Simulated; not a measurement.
Runs of the program on ScAs. The structure is cubic, space group Fm-3m (No. 225). The conventional cell has a = 5.464 Å, b = 5.464 Å, c = 5.464 Å, α = 90.00°, β = 90.00°, γ = 90.00°. Around As (site symmetry m-3m) lie 6 Sc at 2.73 Å. Sc (site symmetry m-3m) is surrounded by 6 As at 2.73 Å.

```csv
task,level,potentials or basis,spin,fixed moment (μB),cell,k mesh,cutoff (eV),smearing,basis error allowed,gap on the mesh (eV),pressure (GPa)
relaxation of the atoms,r2SCAN-PBE,"all-electron LAPW, scalar-relativistic",off,-,"atoms relaxed from: atoms moved at random, drawn with an rms of 0.1 Å",6 × 6 × 6,-,fermi-dirac 0.15 eV,0.001 eV/atom,-,0.0
single point,PBE,"all-electron LAPW, scalar-relativistic",off,-,"atoms moved at random, drawn with an rms of 0.05 Å",8 × 8 × 8,245,fermi-dirac 0.05 eV,0.001 eV/atom,none,1.3
single point,PBE,"all-electron LAPW, scalar-relativistic",off,-,as given,8 × 8 × 8,234,fermi-dirac 0.05 eV,0.001 eV/atom,none,(a)
elastic constants,r2SCAN-PBE,"all-electron LAPW, inner shells corrected to Dirac's equation","collinear, random start",1.0,as given,6 × 6 × 6,230,methfessel-paxton 0.025 eV,0.002 eV/atom,-,1.4
```

Question: Fill in the values left out.

Answer: (a) 1.0.

Caveats: the program listed the state as in doubt (some runs); the elastic tensor has a negative eigenvalue, so either the cell is unstable as it stands or the mesh is too thin (some runs); the total moment is fixed, so each spin has its own Fermi level (some runs).

A k mesh can miss the band edges, and the runs leave out spin-orbit coupling on As.

A gap of «none» marks a metal or a gap under the smearing width.

The runs don't all hold the same shells in valence.

Wall-clock times with 2 atoms in the input: PBE single point (2 runs), 3.5 to 40 s each; r2SCAN-PBE relaxation, 66 s; r2SCAN-PBE elastic-constant run, 83 s. They ran on one thread of Intel Xeon 6975P-C (Granite Rapids). Launch command: `dft run input.yaml --threads 1 --pin off --max-ram 2560MiB --backend cpu --events-out ev --progress --plain --runs-dir out`. The times give a sense of scale, and aren't a controlled comparison. The hosts were shared, so the times are rough. The program was a development build.
